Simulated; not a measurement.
# BiRh: properties at the relaxed cell

An exercise on one series of results from a longer session: the logs are not shown, and one member is left open.

Computed with an electronic-structure code (DFT PBEsol, scalar-relativistic, plane waves, PAW, unless a step's input says otherwise).

1 further run of the same task is left out (set aside as unsound or not needed).

## The starting structure

The structure is hexagonal, space group P6_3/mmc (No. 194). The conventional cell has a = 4.111 Å, b = 4.111 Å, c = 5.636 Å, α = 90.00°, β = 90.00°, γ = 120.00°. Bi (site symmetry -6m2) is surrounded by 6 Rh at 2.76 Å. Rh (site symmetry -3m) is surrounded by 6 Bi at 2.76 Å and 2 Rh at 2.82 Å.

Structure file:

```cif
data_structure
_symmetry_space_group_name_H-M 'P 1'
_symmetry_Int_Tables_number 1
_cell_length_a 4.1109
_cell_length_b 4.1109
_cell_length_c 5.6361
_cell_angle_alpha 90.000
_cell_angle_beta 90.000
_cell_angle_gamma 120.000
_cell_volume 82.49
loop_
_atom_site_label
_atom_site_type_symbol
_atom_site_fract_x
_atom_site_fract_y
_atom_site_fract_z
_atom_site_occupancy
Bi1 Bi 0.33333 0.66667 0.25000 1
Bi2 Bi 0.66667 0.33333 0.75000 1
Rh1 Rh 0.00000 0.00000 0.00000 1
Rh2 Rh 0.00000 0.00000 0.50000 1
```

It is the result of an earlier relaxation at this level (volume 20.62 Å³/atom; gap on the mesh: none (metal)).

Set-up of the first run:

input.yaml

```yaml
crystal:
  lattice:
    - [4.1109367165, 0.0, 0.0]
    - [-2.0554683582, 3.5601756298, 0.0]
    - [0.0, 0.0, 5.6361420437]
  atoms:
    - { symbol: Bi, position: [0.3333333333, 0.6666666667, 0.25] }
    - { symbol: Bi, position: [0.6666666667, 0.3333333333, 0.75] }
    - { symbol: Rh, position: [0.0, 0.0, 0.0] }
    - { symbol: Rh, position: [0.0, 0.0, 0.5] }
basis:
  ecutwfc: 420
kpoints:
  mp_grid: { grid: [12, 12, 8] }
  band_path:
    path:
      - [[0.0, 0.0, 0.0], [0.5, 0.0, 0.0], [0.33333333, 0.33333333, 0.0], [0.0, 0.0, 0.0], [0.0, 0.0, 0.5], [0.5, 0.0, 0.5], [0.33333333, 0.33333333, 0.5], [0.0, 0.0, 0.5]]
      - [[0.5, 0.0, 0.5], [0.5, 0.0, 0.0]]
      - [[0.33333333, 0.33333333, 0.5], [0.33333333, 0.33333333, 0.0]]
    npoints: 14
hamiltonian:
  xc: pbesol
scf:
  occupations: { method: gaussian, width: 0.1 }
  n_extra_bands: 10
output:
  forces: true
  stress: true
  eigenvalues: true
  populations: true
  dos: { projected: true, de: 0.02, nscf_kmesh: { grid: [18, 18, 12] } }
  bader: true
  write_density: true
  write_potential: true
  elf: true
  volumetric_format: npy
```

Started as:

```
$ dft run input.yaml --threads 1 --pin off --max-ram 2560MiB --backend cpu --events-out ev --progress --plain --runs-dir out
```

Among the steps run: Static run: bands, density of states and charges; Volume × 0.97; Volume × 1.03; The cell scaled to 0.94 of its volume; The cell scaled to 1.06 of its volume.

One table of the session follows, with a row left open; its other results are not shown here.

It belongs to the step «Fit of the equation of state». 

```
volume (Å³/atom)  energy above the lowest point (meV/atom)  pressure (GPa)
          19.385                                      34.6            9.58
          20.003                                         ?               ?
          20.622                                       0.0           -0.01
          21.241                                       7.4           -3.63
          21.859                                      27.5           -6.62
```

Estimate the missing values for volume (Å³/atom) = 20.003.

Worked estimate for «energy above the lowest point (meV/atom)». A straight line through the neighbours (19.385, 34.6) and (20.622, 0.0) gives 34.6 + (0.0 − 34.6) × (20.003 − 19.385) / (20.622 − 19.385) = 17.3; a parabola fitted to 3 rows on both sides gives 9.1.

As computed: energy above the lowest point (meV/atom): 8.0; pressure (GPa): 4.35. In «energy above the lowest point (meV/atom)» the line misses by +9.3 and the parabola by +1.1.

Wall time of the runs with 4 atoms in the input, where recorded: PBEsol fixed-volume relaxation (4 runs), 50 to 64 s each; PBEsol cell relaxation, 72 s; PBEsol single point, 79 s. They ran on one thread of Arm Neoverse V1. The times give a sense of scale, and aren't a controlled comparison. The hosts were shared, so the times are rough. The program was a development build.
